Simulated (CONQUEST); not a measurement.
Runs of CONQUEST 1.3 on SnO2 (Cassiterite). Symmetry: P4_2/mnm, No. 136, tetragonal system. Conventional cell: a = 4.738 Å, b = 4.738 Å, c = 3.187 Å, α = 90.00°, β = 90.00°, γ = 90.00°. Sn (site symmetry mmm) has 6 O at 2.05 to 2.06 Å as nearest neighbours. O (site symmetry m2m) is surrounded by 3 Sn at 2.05 to 2.06 Å. 

| potentials or basis | cell | gap on the mesh (eV) | pressure (GPa) | largest force (eV/Å) |
| --- | --- | --- | --- | --- |
| PseudoDojo NC PBE, SZP, grid cutoff 150 Ha | as given | (a) | 21.7 | 0.36 |
| PseudoDojo NC PBE, SZ, grid cutoff 150 Ha | as given | 0.25 | 29.0 | 0.51 |
| PseudoDojo NC PBE, DZP, grid cutoff 150 Ha | atoms moved at random, drawn with an rms of 0.05 Å | 0.92 | 17.7 | 1.93 |
| PseudoDojo NC PBE, DZP, grid cutoff 200 Ha | atoms moved at random, drawn with an rms of 0.05 Å | 0.92 | 17.7 | 1.93 |

Alike in all rows: task single point; level PBE; no spin polarisation; k mesh 8 × 6 × 6; smearing fermi-dirac 0.05 eV.

Fill in the values left out.

(a) 0.93.

Caveats: spin-orbit coupling is left out, which moves the levels of the heavy elements; the basis of atomic orbitals isn't converged, which shifts pressures, moduli and gaps; the atomic basis is small (some runs); so large a pressure means that the cell lies far from this level's equilibrium, or that cutoff or potentials fall short (some runs); the pressure on the cell as given is tens of GPa (some runs).

A k mesh can miss the band edges, and the runs leave out spin-orbit coupling on Sn.

Time and hardware: 4 timed runs behind this (PBE single point) took 20 s to 2.2 min of wall time each, on one thread of AMD EPYC 9R45 (Zen 5) or Intel Xeon Platinum 8488C (Sapphire Rapids). Launch command: `Conquest`. The hosts were shared with other jobs.
